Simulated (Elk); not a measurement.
Files that Elk wrote for V, in atomic units. Method: DFT, PBE, all-electron APW+lo, Dirac cores, scalar-relativistic bands (Elk 11.2.3 with local patches).

```xyz
1
Lattice="0.0000 1.8964 1.8964 1.8964 0.0000 1.8964 1.8964 1.8964 0.0000" Properties=species:S:1:pos:R:3 pbc="T T T"
V     0.0000    0.0000    0.0000
```

The cell is the one relaxed in the Materials Project (mp-8632), not relaxed further here; entries there can be hypothetical.

The runs use a Γ-centred 15×15×15 k mesh, Fermi–Dirac smearing of 0.0816 eV, R·Kmax = 8 on the mean sphere radius, lmax = 10, no spin polarisation; no run of a second program bears this one out, and levels, gaps and moments can depend on Elk's basis and start.

Spin polarisation is left out, and whether a magnetic state lies lower isn't shown here.

LINENGY.OUT

```
Species : 1 (V), atom : 1
 APW functions :
  l = 0, energy derivative = 0 :   0.1500000000    
  l = 1, energy derivative = 0 :   0.1500000000    
  l = 2, energy derivative = 0 :   0.1500000000    
  l = 3, energy derivative = 0 :   0.1500000000    
  l = 4, energy derivative = 0 :   0.1500000000    
  l = 5, energy derivative = 0 :   0.1500000000    
  l = 6, energy derivative = 0 :   0.1500000000    
  l = 7, energy derivative = 0 :   0.1500000000    
  l = 8, energy derivative = 0 :   0.1500000000    
  l = 9, energy derivative = 0 :   0.1500000000    
  l = 10, energy derivative = 0 :   0.1500000000    
 local-orbital functions :
  l.o. = 1, l = 0, energy derivative = 0 :   0.1500000000    
  l.o. = 1, l = 0, energy derivative = 1 :   0.1500000000    
  l.o. = 2, l = 1, energy derivative = 0 :   0.1500000000    
  l.o. = 2, l = 1, energy derivative = 1 :   0.1500000000    
  l.o. = 3, l = 2, energy derivative = 0 :   0.1500000000    
  l.o. = 3, l = 2, energy derivative = 1 :   0.1500000000    
  l.o. = 4, l = 0, energy derivative = 0 :   0.1500000000    
  l.o. = 4, l = 0, energy derivative = 0 :   -1.985349389    
  l.o. = 5, l = 1, energy derivative = 0 :   0.1500000000    
  l.o. = 5, l = 1, energy derivative = 0 :   -1.022038065    
  l.o. = 6, l = 2, energy derivative = 0 :   0.1500000000    
  l.o. = 6, l = 2, energy derivative = 1 :   0.1500000000    
  l.o. = 6, l = 2, energy derivative = 2 :   0.1500000000
```

EVALCORE.OUT

```
Species :    1 (V), atom :    1
 n =  1, l =  0, k =  1 :   -196.5205542    
 n =  2, l =  0, k =  1 :   -21.55527687    
 n =  2, l =  1, k =  1 :   -18.07312403    
 n =  2, l =  1, k =  2 :   -17.81225660
```

Problem. The reference level, the Fermi level, lies at 0.36166 Ha. How far below it, in eV, is the 2p3/2 level of the first atom?

Solution. 494.54 eV.

Cost: the Elk run behind this took 26 s on one thread (processor not recorded).
